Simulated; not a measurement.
Starting structure of a cell relaxation (symmetry kept):

```cif
data_structure
_symmetry_space_group_name_H-M 'Fm-3m'
_symmetry_Int_Tables_number 225
_cell_length_a 6.0444
_cell_length_b 6.0444
_cell_length_c 6.0444
_cell_angle_alpha 90.000
_cell_angle_beta 90.000
_cell_angle_gamma 90.000
_cell_volume 220.83
loop_
_atom_site_label
_atom_site_type_symbol
_atom_site_symmetry_multiplicity
_atom_site_Wyckoff_symbol
_atom_site_fract_x
_atom_site_fract_y
_atom_site_fract_z
_atom_site_occupancy
Rb1 Rb 4 a 0.00000 0.00000 0.00000 1
H1 H 4 b 0.50000 0.00000 0.00000 1
```

The calculation used DFT LDA, scalar-relativistic, plane waves, PAW.

Settings: cutoff 420 eV, Γ-centred mesh 8×8×8 on the computed 2-atom cell, Gaussian smearing of 0.02 eV; no spin polarisation.

Question: What does it relax to?

Answer: The volume drops by 3.33 Å³/atom to 24.27 Å³/atom, and the energy falls by 17.6 meV/atom. Final structure:
```
Rb H
1.0
     0.00000    2.89532    2.89532
     2.89532    0.00000    2.89532
     2.89532    2.89532    0.00000
Rb H
1 1
Direct
  0.00000 0.00000 0.00000
  0.50000 0.50000 0.50000
```

Time and hardware: the LDA cell relaxation behind this (2 atoms in its input) took 2.6 s of wall time on one thread (processor not recorded). The program was a development build.
